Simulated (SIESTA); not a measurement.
The system is TaSe2.

```
Ta Se
1.0
     1.73590    1.00222    6.73927
    -1.73590    1.00222    6.73927
     0.00000   -2.00445    6.73927
Ta Se
1 2
Direct
  0.99994 0.99994 0.99994
  0.58417 0.58417 0.58417
  0.74889 0.74889 0.74889
```

Measurements of this composition are mostly on another form, of space group No. 194.

```yaml
Program: SIESTA 5.4.2
Task: single point
Functional: PBE
Potentials_or_basis: PseudoDojo 0.4 standard (PBE files)
Basis: DZP (energy shift 0.002 Ry)
Grid_cutoff: 800 Ry
Energy_shift: 0.002 Ry
k_mesh: 9 × 9 × 9
Occupations: fermi-dirac, width 0.05 eV
Spin: no spin polarisation
```

On this cell: pressure 5.4 GPa; largest force 0.852 eV/Å; band gap on the k mesh none (metal or under the smearing width).

The same run follows on a disturbed copy (atoms moved at random, drawn with an rms of 0.05 Å):

```
Ta Se
1.0
     1.73590    1.00222    6.73927
    -1.73590    1.00222    6.73927
     0.00000   -2.00445    6.73927
Ta Se
1 2
Direct
  0.00905 0.01219 0.98234
  0.57635 0.59049 0.58871
  0.75619 0.75336 0.73490
```

Question: What does the disturbed cell give?

Answer: The energy (extrapolated to zero smearing) moves by +19.4 meV/atom; pressure 6.8 GPa; largest force 1.439 eV/Å; band gap on the k mesh none (metal or under the smearing width).

Forces on the atoms (eV/Å):
```
Ta  -0.062 -0.575 -0.463
Se   0.121  0.409 -0.966
Se  -0.059  0.166  1.429
```

Stress tensor (GPa, compression positive):
```
 5.93  0.05 -0.64
 0.05  4.45 -0.86
-0.64 -0.86  9.97
```

Caveats: semicore shells carry a single zeta, which can move pressures by several GPa and volumes by a few percent; the basis of atomic orbitals isn't converged, which shifts pressures, moduli and gaps.

Timing: of two timed runs behind this (PBE single point; inputs of 3 atoms), the shorter took 5.5 min of wall time and the longer 5.9 min, on one thread of Arm Neoverse V1. Launch command: `siesta < TaSe2.fdf > TaSe2.out 2>&1`. The hosts were shared with other jobs.
